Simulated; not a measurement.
Calculated ²⁰¹Hg nuclear quadrupole resonance for HgHOF

Cell: a computed structure from the Materials Project (it need not be an observed phase), taken as it stands.

Space group P2_12_12_1 (No. 19); a = 5.0132, b = 6.2176, c = 7.0221 Å.

```csv
site,Wyckoff,site symmetry,x,y,z
Hg,4a,1,0.2510,0.5002,0.1242
H,4a,1,0.6429,0.5042,0.3757
O,4a,1,0.4672,0.5907,0.3750
F,4a,1,0.4021,0.1083,0.6248
```

One atom of each set is listed.

Method: Kohn–Sham DFT, r2SCAN, plane waves and PAW, scalar-relativistic, 500 eV cutoff, Γ-centred 5×4×4 k-points, Fermi–Dirac smearing 0.02 eV.

²⁰¹Hg: I = 3/2, Q = 387.0 mb (year-2017 value). Static lattice, zero field.

(1) At which frequencies do the ²⁰¹Hg NQR lines lie?

Results:

(1) For I = 3/2 there is one line, ν = (|C_Q|/2)(1 + η²/3)^½.

```csv
site,atoms,V_zz (10²¹ V/m²),C_Q (MHz),η,line frequencies (MHz)
Hg,4,-39.7,-371,0.27,187.9
```

At Hg V_zz points along the line of its two bonds (within 2°).

At this cell the principal stresses reach 5 GPa in size with r2SCAN, which can matter for small gradients. The largest force is 0.5 eV/Å, so the atoms aren't at the calculated equilibrium and relaxing them would move these values. Spin–orbit coupling is left out, which by the program's warning shifts gradients at and beside heavy atoms such as Hg by some per cent, and by up to a factor of two.

Timing: the run behind this (16 atoms in its input) took 63 s on one thread of Intel Xeon Platinum 8488C (Sapphire Rapids). Command: `dft run input.yaml --threads 1 --pin off --max-ram 2560MiB --backend cpu --events-out ev --progress --plain --runs-dir out`. The host was shared, so the time is rough. The program was a development build.
